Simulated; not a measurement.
## Mn₃PdN (Pm-3m): electronic heat capacity from the density of states

Computed with DFT PBEsol, scalar-relativistic, plane waves, PAW.

Cutoff 420 eV; k points 10×10×10 on the computed 5-atom cell (Γ-centred); Gaussian smearing, width 0.10 eV; collinear spin from starting moments 2.65 2.65 2.65 0.47 -0.11 μB.

Relaxed cell: Pm-3m, a = 3.850 Å, b = 3.850 Å, c = 3.850 Å, α = 90.00°, β = 90.00°, γ = 90.00°, 5 atoms in the primitive cell. Whether it is the stable form of this composition wasn't checked.

The density of states at the Fermi level is 3.554 states/eV in the cell of 5 atoms (1 formula unit; both spins, tetrahedra on a 15×15×15 mesh). The run ends with a moment of 8.60 μB a cell (largest on a site 2.41 μB), and the figure is for this state; a paramagnetic sample can have a quite different one. Another magnetic order, if the compound takes it, can change N(E_F) and the shape of the cell a good deal, and may open a gap, where γ is close to zero.

Task: What Sommerfeld coefficient does this give?

Result: Per formula unit N(E_F) = 3.554 states/eV. γ = (π²/3) k_B² N(E_F) N_A = 2.357 mJ/(mol K²) per state/eV, so γ = 8.4 mJ/(mol K²), a mole of formula units. This is the bare band result: a measured γ of the same phase and magnetic order is as a rule larger by a factor 1 + λ from phonons and spin fluctuations. N(E_F) at one energy is sensitive to the mesh where the density of states has sharp peaks.

The run saw a state lower than the one given here. Moments started parallel, and an antiferromagnetic order may lie lower.

Only this magnetic start was tried.

Cost: 1 run of about 1.6 core-minutes, on Arm Neoverse V1 (shared hosts).